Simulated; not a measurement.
Density of states of NaHg2 (P6/mmm, a = 5.092 Å, b = 5.092 Å, c = 3.238 Å, α = 90.00°, β = 90.00°, γ = 120.00°), in states per eV and primitive cell, averaged over bins of 0.4 eV. Level of theory: DFT r2SCAN, scalar-relativistic, plane waves, PAW.

Plane waves to 500 eV, a k mesh through Γ of 12×12×14 on the computed 3-atom cell and Gaussian smearing (0.10 eV); no spin polarisation.

The cell is relaxed at this level. The states (both spins) are summed by tetrahedra on a 18×18×21 mesh at the self-consistent density. Energies are bin centres; the table starts no lower than −8 eV and ends at 6 eV, or lower where the solved bands end.

It is a metal at this level.

```csv
E − E_F (eV),total,Hg 5d,Hg 6s,Na 3s
-7.85,13.86,12.75,0.96,0.12
-7.45,8.92,8.49,0.34,0.07
-7.05,10.51,10.32,0.11,0.05
-6.65,7.24,6.93,0.21,0.08
-6.25,1.58,1.21,0.27,0.09
-5.85,0.79,0.27,0.43,0.08
-5.45,0.57,0.14,0.38,0.05
-5.05,0.70,0.12,0.48,0.08
-4.65,0.77,0.11,0.55,0.08
-4.25,0.82,0.11,0.62,0.06
-3.85,0.77,0.09,0.60,0.05
-3.45,0.69,0.07,0.55,0.03
-3.05,0.56,0.04,0.45,0.02
-2.65,0.46,0.03,0.37,0.02
-2.25,0.59,0.03,0.41,0.08
-1.85,0.61,0.02,0.33,0.16
-1.45,0.67,0.02,0.28,0.22
-1.05,0.77,0.02,0.25,0.25
-0.65,0.88,0.02,0.21,0.24
-0.25,0.97,0.01,0.17,0.22
0.15,0.98,0.01,0.13,0.17
0.55,0.85,0.01,0.09,0.11
0.95,0.82,0.01,0.07,0.08
1.35,0.96,0.01,0.11,0.16
1.75,1.22,0.02,0.14,0.19
2.15,1.24,0.01,0.13,0.17
2.55,1.07,0.01,0.08,0.11
2.95,1.03,0.01,0.07,0.10
3.35,1.01,0.01,0.06,0.09
3.75,1.18,0.01,0.09,0.15
4.15,1.01,0.01,0.07,0.12
4.55,1.08,0.01,0.08,0.12
4.95,1.31,0.01,0.08,0.18
5.35,1.35,0.01,0.05,0.19
5.75,1.35,0.00,0.04,0.15
```

The columns after the total are the Löwdin projections on the occupied valence shells of the potentials. The rest of the total lies in shells that are empty in the free atom, which aren't projected, and between the atoms.

Spin-orbit coupling is left out, which matters for the bands of heavy elements.

Cost: 3 timed runs behind this needed 5.4 s to 2.3 min of wall time each, on one thread of Arm Neoverse V1 (where recorded). Among them: r2SCAN single point, 2.3 min. Launch command of the longest: `dft run input.yaml --threads 1 --pin off --max-ram 2560MiB --backend cpu --events-out ev --progress --plain --runs-dir out`. Some hosts were shared, and the program was a development build.
